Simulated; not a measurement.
# BaScO₂F: energy along a strain

BaScO₂F, P4/mmm, a = 4.192 Å, c = 4.196 Å. The structure is a Materials Project entry; whether it is the stable form wasn't checked. The program: PBE, PAW, 420 eV, Γ-centred 6×6×6 mesh on 5 atoms, Gaussian smearing 0.05 eV; no spin polarisation. Cell vectors (Å): 4.192 0.000 0.000; 0.000 4.192 0.000; 0.000 0.000 4.196. The cell is strained by x per cent times the pattern (1 1 0 0 0 0) in the order xx yy zz yz xz xy (engineering shears), with fractional coordinates held. y is the free energy over the start, V0 = 14.748 Å³/atom.

| x (%) | y (meV/atom) |
| --- | --- |
| -4.00 | 51.61 |
| -3.00 | 28.03 |
| -2.00 | 12.05 |
| -1.00 | 2.90 |
| 0.00 | 0.00 |
| 1.00 | ? |
| 2.00 | 10.57 |
| 3.00 | 23.06 |
| 3.50 | 30.91 |
| 4.00 | 39.78 |

Fit y = c2 x² + c3 x³ to the other rows, get the stiffness along the pattern, and predict the missing energy.

Least squares on the rows shown. y = 2.8499 x² − 0.092515 x³. The clamped-ion stiffness p·C·p = 2 × 28.50 eV × 160.2 / 14.748 Å³ = 619 GPa. At x = 1.00 the fit asked for gives 2.76 meV/atom. The run gave 2.71 meV/atom, so the fit is 0.05 meV/atom too high, within the rms miss on the fitted rows (0.09 meV/atom).

Cost: 10 runs of about 0.41 core-minutes in all, on Intel Xeon 6975P-C (Granite Rapids) (shared hosts).